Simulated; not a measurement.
# Which magnetic order does Fe (Fm-3m) prefer in this cell?

```
Fe
1.0
     0.00000   -1.71500    1.71500
     0.00000    1.71500    1.71500
    -3.43000    0.00000    0.00000
Fe
2
Direct
  0.00000 0.00000 0.00000
  0.50000 0.50000 0.50000
```

The geometry is a structure as deposited in COD, repeated to hold the magnetic orders, held fixed and not relaxed.

Functional, mesh and filling: r²SCAN, 14×14×10 k mesh, Fermi–Dirac smearing of 0.08 eV. PAW means the program on its default frozen-core files; LAPW is all-electron LAPW. Site moments are integrated in spheres about the atoms, whose radii differ between the methods. Start moments of the first PAW run (μB): Fe1 3, Fe2 3.

Energies count from the run that starts all moments parallel. Patterns list the atoms that start with 0.5 μB or more.

| start | ΔF PAW (meV/atom) | ΔF LAPW (meV/atom) | largest moment, PAW (μB) | M, PAW (μB/cell) | order at the end, PAW | P, PAW (GPa) |
| --- | --- | --- | --- | --- | --- | --- |
| Fe1↑, Fe2↑ | 0.0 | 0.0 | ? | 5.17 | kept | 46.4 |
| Fe1↑, Fe2↓ | +118.3 | +117.6 | ? | 0.00 | kept | 20.5 |
| no spin polarisation | +383.9 | – | 0.00 | 0.00 | – | -4.8 |

What belongs in the row "Fe1↑, Fe2↑", column "largest moment, PAW (μB)"?

2.67.

What belongs in the row "Fe1↑, Fe2↓", column "largest moment, PAW (μB)"?

1.89.

The lowest of these ends as follows. Site moments (μB): Fe1 2.67, Fe2 2.67. Cell moment 5.17 μB. Orders of other supercells weren't tried and can lie lower.

The PAW files were made with PBE; the program remakes their cores once for the run's functional and then keeps them frozen. This cell lies far from its zero-pressure volume, so the numbers describe the cell as given rather than the relaxed compound. The runs typed with the search for lower states off end where their start leads. r²SCAN is known to give itinerant transition metals moments and polarisation energies that are too large. The magnetic state is the one that this cell and start allow. It needn't be the compound's measured order, which may need a larger cell or be absent.

Timing: 5 timed runs behind this (inputs of 2 atoms) took 21 s to 2.5 min of wall time each (median 66 s), on one thread of Arm Neoverse V1. Launch command: `dft run input.yaml --threads 1 --pin off --max-ram 3072MiB --backend cpu --events-out ev --progress --plain --runs-dir out`. The hosts were shared, and the program was a development build.
